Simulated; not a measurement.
Calculation for ScF3: DFT, r2SCAN, PAW with the program's default frozen-core files, scalar-relativistic. This run: one bond, the shortest of the undistorted cell, set to 1.252 Å.

The cell is Materials Project entry mp-10694, used as a structure alone.

Command: `dft run input.yaml --threads 1 --pin off --max-ram 3072MiB --backend cpu --events-out ev --progress --plain --runs-dir out` It took 28 s on 1 thread of Arm Neoverse V1 (shared host), peak memory 0.5 GiB.

```yaml
crystal:
  lattice:
    - [2.8568377683, 1.6493960546, 2.3311475933]
    - [-2.8568377683, 1.6493960546, 2.3311475933]
    - [0.0, -3.2987921091, 2.3311475933]
  atoms:
    - { symbol: Sc, position: [-0.095, 0.0003667475, -0.0003667475] }
    - { symbol: F, position: [0.595, 0.0015635025, 0.9984364975] }
    - { symbol: F, position: [0.00193025, 0.99806975, 0.5] }
    - { symbol: F, position: [0.99806975, 0.5, 0.00193025] }
kpoints:
  mp_grid: { grid: [5, 5, 5] }
scf:
  occupations: { method: fermi_dirac, width: 0.03 }
hamiltonian:
  xc: r2scan
  pseudopotentials: { kind: paw }
output:
  forces: true
  stress: true
  eigenvalues: true
  efg: { contact_densities: true }
  populations: true
```

Output:

```
Engine: dft
Pseudopotentials: kind: paw
Pseudopotential: Sc, paw, valence charge 11, recommended cutoff 500 eV (meta_gga), Sc.paw
Pseudopotential: F, paw, valence charge 7, recommended cutoff 500 eV (meta_gga), F.paw
Functional definition: r2SCAN
  parameter k0 = 0.174
  parameter k1 = 0.065
  parameter a1 = 4.9479
  exchange = r2scan_x(k0 = k0, k1 = k1, a1 = a1)
  correlation = r2scan_c
Crystal: 4 atoms, lattice volume = 65.907 Å³
Basis set: ecut = 500 eV, 1743 PW (Γ), exchange–correlation on 120×120×120 points (64 copies of the dense FFT grid, shifted against one another)
Bands: 20, of which v1, the nominal top of the filled ones, is band 16 counted from 1 (15 counted from 0)
Symmetry: 1 space group operations
Space group: P1 (ITA 1), of the structure as read, at distance tolerance 4.0e-5 Å
k-points: 63 of 125 (time reversal used)
Non-local potential: Sc, projectors of the file, l = 0: 3, l = 1: 2, l = 2: 3, l = 3: 1
Non-local potential: F, projectors of the file, l = 0: 2, l = 1: 2, l = 2: 1
PAW form: soft (Blöchl's): semilocal exchange-correlation on the pseudo side does not see the compensation charge
PAW frozen core: Sc, regenerated for the run's functional (the file was generated under x = pbe(κ = 0.804, μ = 0.2195149727645171), c = pbe(β = 0.06672455060314922))
PAW frozen core: F, regenerated for the run's functional (the file was generated under x = pbe(κ = 0.804, μ = 0.2195149727645171), c = pbe(β = 0.06672455060314922))
PAW one-centre angular grid: Sc, 590 points (default); XC on 160 Gauss nodes
PAW one-centre angular grid: F, 302 points (default); XC on 160 Gauss nodes
Initial density: superposition of atomic densities (neutral atoms: chi_scale 0, normalization atom), corrected by the library's trained network
Initial wavefunctions: pseudopotential atomic-orbital guess
Functional: x = r2scan, c = r2scan; τ floored in thin density (d = 2e-4 eV/Å³)
SCF iter   1: F=—  HF=-4566.040600 eV  |F-HF|=—  |Δ(HF+E_count)|=         —  Δρ=5.63e-2  dr2=1.45e0  dr2_τ=6.94e-1  ethr=1.77e-3  ⟨swp⟩=6.9  Hψ=6359  notcnv=0
preconditioner: auto → Resta (q_TF=auto, 2.419 Å⁻¹)  ε∞=2.5  [insulator: Δε(μ)=7.201 eV  Ē_g=19.625 eV  σ=0.030 eV  W_gap=1.00  n_scr=18 (ndim 8)  ℏωp=24.2 eV  f_vac=0.354  D(μ)=0.00/eV (n_scr^D=0)  ε∞_Penn≈2.5  vacuum switching on, ρ_ref=2.8e-2 e/Å³]
SCF iter   2: F=—  HF=-4565.835507 eV  |F-HF|=—  |Δ(HF+E_count)|=   2.05e-1  Δρ=1.97e-2  dr2=1.12e-1  dr2_τ=2.95e-2  ethr=1.77e-3  ⟨swp⟩=3.0  Hψ=3142  notcnv=0
SCF iter   3: F=—  HF=-4565.863504 eV  |F-HF|=—  |Δ(HF+E_count)|=   2.80e-2  Δρ=8.82e-3  dr2=2.99e-2  dr2_τ=2.89e-3  ethr=3.51e-4  ⟨swp⟩=3.2  Hψ=2709  notcnv=0  defer=1
SCF iter   4: F=—  HF=-4565.876414 eV  |F-HF|=—  |Δ(HF+E_count)|=   1.29e-2  Δρ=1.46e-3  dr2=8.43e-4  dr2_τ=2.08e-4  ethr=9.36e-5  ⟨swp⟩=3.2  Hψ=2690  notcnv=0
SCF iter   5: F=—  HF=-4565.876935 eV  |F-HF|=—  |Δ(HF+E_count)|=   5.21e-4  Δρ=6.40e-4  dr2=1.50e-4  dr2_τ=2.48e-5  ethr=2.64e-6  ⟨swp⟩=2.0  Hψ=2642  notcnv=0
SCF iter   6: F=—  HF=-4565.876971 eV  |F-HF|=—  |Δ(HF+E_count)|=   3.61e-5  Δρ=2.02e-4  dr2=1.47e-5  dr2_τ=2.88e-6  ethr=4.68e-7  ⟨swp⟩=2.0  Hψ=2016  notcnv=0
SCF iter   7: F=—  HF=-4565.876988 eV  |F-HF|=—  |Δ(HF+E_count)|=   1.69e-5  Δρ=3.00e-5  dr2=4.64e-7  dr2_τ=6.81e-8  ethr=4.61e-8  ⟨swp⟩=3.0  Hψ=2205  notcnv=0
SCF iter   8: F=-4565.876989 eV  HF=-4565.876989 eV  |F-HF|=1.02e-8  |Δ(HF+E_count)|=   6.88e-7  Δρ=3.65e-6  dr2=7.22e-9  dr2_τ=1.03e-9  ethr=3.13e-10  ⟨swp⟩=5.3  Hψ=5846  notcnv=0
SCF 1 converged in 8 iterations: F = -4565.876989 eV  dr2 = 7.22e-9
  greatest PAW one-centre occupation: 1.016 electrons in one spin orbital (limit 2), on the Sc atom at site 0 (counted from 0), in its partial waves of l = 1
SCF converged after 8 iterations
Free energy (F): -4565.876989 eV
Harris-Foulkes:  -4565.876989 eV  (|F-HF|=1.02e-8)
Internal energy: -4565.876989 eV  (E = F + TS)
E sigma→0 (E₀):  -4565.876989 eV
Fermi energy:    3.532049 eV
--- Per-component energies (eV) ---
  E_band       = -431.447158
  E_kinetic    = 907.761772
  E_local      = -3769.231569  (includes V_loc(G=0)·N_el)
  E_nonlocal   = 318.103410
  E_hartree    = 1457.837397
  E_xc         = -339.813551
  E_vxc        = -494.240629  (∫ρ·V_xc dr)
  E_paw        = -1584.250355  (= ΣΔE_a)
  E_vpaw       = -345.486750  (= ΣTr[D̂ρ^β])
  E_aug_tail   = 0.003073  (compensation charges beyond the density's cutoff)
  E_vtau       = 35.965955  (kinetic-family band-sum trace: ∫τ·v_τ [+ j·A + Jᵃ·Aᵃ] dr)
  E_ewald      = -1555.954499
  E_core_change = -0.332666  (= ΣΔE_core)
  E_smearing   = -0.000000  (= −TS)
  E_closure    = -0.000000  (closes the sum)
  Σ components = -4565.876989   (vs F -4565.876989, Δ=0.00e0)
--- Forces (eV/Å), atoms counted from 1 ---
  atom   1  Sc    46.72837463    26.55279691    37.97756634
  atom   2  F    -46.57003338   -26.49292482   -37.86366341
  atom   3  F     -0.08539402    -0.03531333    -0.05763510
  atom   4  F     -0.07292989    -0.02456223    -0.05625647
  max |Σ_I F_I| component: 1.73e-5 eV/Å
--- Stress (GPa, compression-positive) ---
      102.458103      56.710190      81.035385
       56.710192      34.858313      46.237357
       81.035379      46.237351      68.593471
  P = ⅓ Tr σ = 68.6366 GPa (686.366 kbar)
--- PAW observables at the nuclei: V_zz in 10²¹ V/m², potentials from the cell's mean, atoms counted from 1 ---
  atom   1  Sc V_zz =    -1.001860   η = 0.1188   by run symmetry: allowed
            electrostatic potential = -2365.242873 V   contact ρ = 48506.919989 e/Å³
  atom   2  F  V_zz =    +1.828878   η = 0.0137   by run symmetry: allowed
            electrostatic potential = -731.158962 V   contact ρ = 3126.906002 e/Å³
  atom   3  F  V_zz =    +3.886052   η = 0.3980   by run symmetry: allowed
            electrostatic potential = -734.890401 V   contact ρ = 3119.472734 e/Å³
  atom   4  F  V_zz =    +3.883505   η = 0.3672   by run symmetry: allowed
            electrostatic potential = -734.881998 V   contact ρ = 3119.464815 e/Å³
--- Band table (eV; the first three rows and the last of 63) ---
  k-point 0: bands = ["-48.7069", "-32.5854", "-24.2523", "-24.2491", "-21.1235", "-20.9022", "-18.6666", "-7.2327", "-7.2305", "-2.6932", "-1.6556", "-1.6535", "-1.0051", "-0.9248", "-0.5865", "-0.5763", "7.1432", "7.9125", "9.6448", "10.3217"]
  k-point 1: bands = ["-48.7058", "-32.5816", "-24.4507", "-24.2508", "-21.0438", "-20.6797", "-18.6748", "-7.2379", "-7.2283", "-2.7185", "-1.8489", "-1.5970", "-1.0172", "-0.9295", "-0.7582", "-0.7266", "7.5816", "8.1313", "9.5704", "10.3280"]
  k-point 2: bands = ["-48.7043", "-32.5756", "-24.7252", "-24.2486", "-21.0198", "-20.2561", "-18.6947", "-7.2374", "-7.2251", "-2.8612", "-2.0717", "-1.4403", "-1.0996", "-1.0284", "-0.9999", "-0.8958", "8.4885", "8.6753", "9.6400", "10.3285"]
  k-point 62: bands = ["-48.7006", "-32.6451", "-24.4496", "-24.4400", "-20.7542", "-20.6312", "-18.3629", "-7.3566", "-7.3508", "-3.7398", "-1.8810", "-1.8076", "-1.2221", "-1.0292", "-1.0004", "-0.5217", "8.3527", "9.5168", "10.0079", "10.8689"]
--- Löwdin populations: 4 sites ---
  site symbol       q [e]
     0     Sc      9.8778
     1      F      6.8543
     2      F      7.5645
     3      F      7.5634
  spilling = 0.004378 (of n_electrons = 32.000000)
```

populations.tsv:

```
# site	symbol	l	j	q
# orbitals = lowdin
# n_electrons = 32.000000
# spilling = 0.004378
0	Sc	0_3S	-	1.954011
0	Sc	0_4S	-	0.263783
0	Sc	1_3P	-	5.906870
0	Sc	2_3D	-	1.753105
1	F	0_2S	-	1.752033
1	F	1_2P	-	5.102264
2	F	0_2S	-	1.884769
2	F	1_2P	-	5.679701
3	F	0_2S	-	1.884207
3	F	1_2P	-	5.679146
```

Next run (one bond, the shortest of the undistorted cell, set to 1.252 Å, level accurate), as changes to the input before:

```diff
   xc: r2scan
-  pseudopotentials: { kind: paw }
+  pseudopotentials: { kind: paw, level: accurate }
 output:
   eigenvalues: true
-  efg: { contact_densities: true }
-  populations: true
+  write_density: true
+  write_potential: true
+  elf: true
+  volumetric_format: npy
```

Results part of the output:

```
SCF 1 converged in 10 iterations: F = -4566.523387 eV  dr2 = 1.49e-8
  greatest PAW one-centre occupation: 0.926 electrons in one spin orbital (limit 2), on the Sc atom at site 0 (counted from 0), in its partial waves of l = 0
SCF converged after 10 iterations
Free energy (F): -4566.523387 eV
Harris-Foulkes:  -4566.523387 eV  (|F-HF|=6.22e-8)
Internal energy: -4566.523387 eV  (E = F + TS)
E sigma→0 (E₀):  -4566.523387 eV
Fermi energy:    3.491089 eV
--- Per-component energies (eV) ---
  E_band       = -433.165142
  E_kinetic    = 1439.067204
  E_local      = -4718.869630  (includes V_loc(G=0)·N_el)
  E_nonlocal   = 736.594674
  E_hartree    = 1478.239053
  E_xc         = -495.399108
  E_vxc        = -723.522551  (∫ρ·V_xc dr)
  E_paw        = -1449.868842  (= ΣΔE_a)
  E_vpaw       = -175.186441  (= ΣTr[D̂ρ^β])
  E_aug_tail   = -0.000006  (compensation charges beyond the density's cutoff)
  E_vtau       = 52.275019  (kinetic-family band-sum trace: ∫τ·v_τ [+ j·A + Jᵃ·Aᵃ] dr)
  E_ewald      = -1555.954499
  E_core_change = -0.332231  (= ΣΔE_core)
  E_smearing   = -0.000000  (= −TS)
  E_closure    = -0.000000  (closes the sum)
  Σ components = -4566.523387   (vs F -4566.523387, Δ=0.00e0)
--- Forces (eV/Å), atoms counted from 1 ---
  atom   1  Sc    41.36119106    23.50094301    33.61446321
  atom   2  F    -41.22844968   -23.45627094   -33.52173655
  atom   3  F     -0.07216605    -0.02752802    -0.04710359
  atom   4  F     -0.06063286    -0.01719843    -0.04567763
  max |Σ_I F_I| component: 5.75e-5 eV/Å
--- Stress (GPa, compression-positive) ---
       91.067565      50.109428      71.596456
       50.109440      31.325198      40.873907
       71.596445      40.873891      61.141107
  P = ⅓ Tr σ = 61.1780 GPa (611.780 kbar)
--- Band table (eV; the first three rows and the last of 63) ---
  k-point 0: bands = ["-48.6840", "-32.5344", "-24.2476", "-24.2445", "-21.1561", "-20.9298", "-18.8075", "-7.3428", "-7.3406", "-3.0354", "-1.6743", "-1.6721", "-1.0915", "-0.9556", "-0.6120", "-0.6019", "7.0878", "7.8941", "9.6254", "10.4050"]
  k-point 1: bands = ["-48.6831", "-32.5307", "-24.4490", "-24.2462", "-21.0748", "-20.7059", "-18.8165", "-7.3476", "-7.3386", "-3.0466", "-1.8883", "-1.6157", "-1.0925", "-0.9603", "-0.7896", "-0.7520", "7.5264", "8.1125", "9.5739", "10.4117"]
  k-point 2: bands = ["-48.6815", "-32.5247", "-24.7265", "-24.2440", "-21.0501", "-20.2785", "-18.8385", "-7.3464", "-7.3354", "-3.1238", "-2.1868", "-1.4584", "-1.1348", "-1.0542", "-1.0308", "-0.9574", "8.4687", "8.6224", "9.6257", "10.4133"]
  k-point 62: bands = ["-48.6780", "-32.5958", "-24.4478", "-24.4382", "-20.7809", "-20.6562", "-18.5101", "-7.4645", "-7.4587", "-4.0442", "-1.8980", "-1.8271", "-1.2470", "-1.1022", "-1.0332", "-0.5484", "8.3333", "9.4803", "10.0203", "10.9767"]
```

The PAW files were made under PBE.
